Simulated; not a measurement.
An input and the part of its output that reports the observables at the nuclei.

The cell is a Materials Project structure (computed, not necessarily an observed phase), atoms as given.

```yaml
crystal:
  lattice:
    - [5.830486, 0.0, 0.0]
    - [0.0, 4.486993, 0.0]
    - [-5.734722, 0.0, 13.019554]
  atoms:
    - { symbol: Be, position: [0.947297, 0.819697, 0.677562] }
    - { symbol: Be, position: [0.947297, 0.180303, 0.177562] }
    - { symbol: Be, position: [0.034834, 0.318297, 0.81753] }
    - { symbol: Be, position: [0.034834, 0.681703, 0.31753] }
    - { symbol: H, position: [0.566613, 0.268373, 0.637815] }
    - { symbol: H, position: [0.566613, 0.731627, 0.137815] }
    - { symbol: H, position: [0.305617, 0.470164, 0.619081] }
    - { symbol: H, position: [0.305617, 0.529836, 0.119081] }
    - { symbol: H, position: [0.298096, 0.082017, 0.619892] }
    - { symbol: H, position: [0.298096, 0.917983, 0.119892] }
    - { symbol: H, position: [0.328193, 0.272003, 0.523382] }
    - { symbol: H, position: [0.328193, 0.727997, 0.023382] }
    - { symbol: H, position: [0.431728, 0.765915, 0.860384] }
    - { symbol: H, position: [0.431728, 0.234085, 0.360384] }
    - { symbol: H, position: [0.698254, 0.57069, 0.881481] }
    - { symbol: H, position: [0.698254, 0.42931, 0.381481] }
    - { symbol: H, position: [0.696037, 0.959464, 0.880167] }
    - { symbol: H, position: [0.696037, 0.040536, 0.380167] }
    - { symbol: H, position: [0.664295, 0.77066, 0.976088] }
    - { symbol: H, position: [0.664295, 0.22934, 0.476088] }
    - { symbol: "N", position: [0.374463, 0.272772, 0.600946] }
    - { symbol: "N", position: [0.374463, 0.727228, 0.100946] }
    - { symbol: "N", position: [0.623341, 0.765914, 0.899127] }
    - { symbol: "N", position: [0.623341, 0.234086, 0.399127] }
    - { symbol: F, position: [0.953482, 0.168292, 0.705872] }
    - { symbol: F, position: [0.953482, 0.831708, 0.205872] }
    - { symbol: F, position: [0.686586, 0.743599, 0.6049] }
    - { symbol: F, position: [0.686586, 0.256401, 0.1049] }
    - { symbol: F, position: [0.161582, 0.772902, 0.639918] }
    - { symbol: F, position: [0.161582, 0.227098, 0.139918] }
    - { symbol: F, position: [0.032815, 0.666036, 0.788997] }
    - { symbol: F, position: [0.032815, 0.333964, 0.288997] }
    - { symbol: F, position: [0.290718, 0.239103, 0.893684] }
    - { symbol: F, position: [0.290718, 0.760897, 0.393684] }
    - { symbol: F, position: [0.815051, 0.268496, 0.851973] }
    - { symbol: F, position: [0.815051, 0.731504, 0.351973] }
kpoints:
  mp_grid: { grid: [4, 5, 2] }
scf:
  occupations: { method: fermi_dirac, width: 0.02 }
hamiltonian:
  xc: r2scan
  pseudopotentials: { kind: paw }
output:
  forces: true
  stress: true
  populations: true
  efg:
    quadrupole_moments_barn: { Be: 0.05288, H: 0.00285783, "N": 0.02044 }
    contact_densities: true
  write_density: true
  write_potential: true
  elf: true
  volumetric_format: npy
```

```sh
dft run input.yaml --threads 1 --pin off --max-ram 2560MiB --backend cpu --events-out ev --progress --plain --runs-dir out
```

Of the output, the block on the nuclei alone is shown; the set-up, the SCF iterations, energies, forces and stress are cut. One atom of each set with nearly equal values is shown.

```
--- PAW observables at the nuclei: V_zz in 10²¹ V/m², potentials from the cell's mean, atoms counted from 1 ---
  atom   1  Be V_zz =    -0.452278   η = 0.5677   by run symmetry: allowed   C_q = -0.5783 MHz
            electrostatic potential = -235.983962 V   contact ρ = 237.557349 e/Å³
  atom   3  Be V_zz =    -0.448302   η = 0.5962   by run symmetry: allowed   C_q = -0.5732 MHz
            electrostatic potential = -235.980597 V   contact ρ = 237.560226 e/Å³
  atom   5  H  V_zz =    +3.046320   η = 0.0552   by run symmetry: allowed   C_q = +0.2105 MHz
            electrostatic potential = -32.742239 V   contact ρ = 2.952897 e/Å³
  atom   7  H  V_zz =    +2.346327   η = 0.0347   by run symmetry: allowed   C_q = +0.1621 MHz
            electrostatic potential = -32.747064 V   contact ρ = 2.791770 e/Å³
  atom   9  H  V_zz =    +2.289420   η = 0.0293   by run symmetry: allowed   C_q = +0.1582 MHz
            electrostatic potential = -32.735597 V   contact ρ = 2.788659 e/Å³
  atom  11  H  V_zz =    +3.293204   η = 0.0504   by run symmetry: allowed   C_q = +0.2276 MHz
            electrostatic potential = -32.593188 V   contact ρ = 3.041226 e/Å³
  atom  13  H  V_zz =    +3.080193   η = 0.0533   by run symmetry: allowed   C_q = +0.2128 MHz
            electrostatic potential = -32.695344 V   contact ρ = 2.959865 e/Å³
  atom  15  H  V_zz =    +2.178247   η = 0.0287   by run symmetry: allowed   C_q = +0.1505 MHz
            electrostatic potential = -32.659039 V   contact ρ = 2.758703 e/Å³
  atom  17  H  V_zz =    +2.302273   η = 0.0308   by run symmetry: allowed   C_q = +0.1591 MHz
            electrostatic potential = -32.685350 V   contact ρ = 2.784237 e/Å³
  atom  19  H  V_zz =    +3.349072   η = 0.0476   by run symmetry: allowed   C_q = +0.2314 MHz
            electrostatic potential = -32.559281 V   contact ρ = 3.052298 e/Å³
  atom  21  N  V_zz =    +1.591775   η = 0.7220   by run symmetry: allowed   C_q = +0.7867 MHz
            electrostatic potential = -504.472711 V   contact ρ = 1407.349031 e/Å³
  atom  23  N  V_zz =    +1.631760   η = 0.7924   by run symmetry: allowed   C_q = +0.8065 MHz
            electrostatic potential = -504.438415 V   contact ρ = 1407.326791 e/Å³
  atom  25  F  V_zz =    +7.376764   η = 0.4314   by run symmetry: allowed
            electrostatic potential = -731.600454 V   contact ρ = 3118.601969 e/Å³
  atom  27  F  V_zz =    +4.827157   η = 0.1739   by run symmetry: allowed
            electrostatic potential = -733.226126 V   contact ρ = 3119.269570 e/Å³
  atom  29  F  V_zz =    +5.579420   η = 0.6868   by run symmetry: allowed
            electrostatic potential = -732.298306 V   contact ρ = 3119.325074 e/Å³
  atom  31  F  V_zz =    +7.649918   η = 0.3765   by run symmetry: allowed
            electrostatic potential = -731.628507 V   contact ρ = 3118.574421 e/Å³
  atom  33  F  V_zz =    +4.836782   η = 0.2080   by run symmetry: allowed
            electrostatic potential = -733.245738 V   contact ρ = 3119.271351 e/Å³
  atom  35  F  V_zz =    +5.409329   η = 0.8156   by run symmetry: allowed
            electrostatic potential = -732.213552 V   contact ρ = 3119.341819 e/Å³
```

The largest force is 0.5 eV/Å, so the atoms aren't at the calculated equilibrium and relaxing them would move these values. The lattice is static: at room temperature ammonium may turn and average the couplings of its hydrogen.

Time and hardware: a run of the calculation behind this (36 atoms in its input) took 3.7 min of wall time on one thread of Arm Neoverse V1. The host was shared with other jobs. The program was a development build.
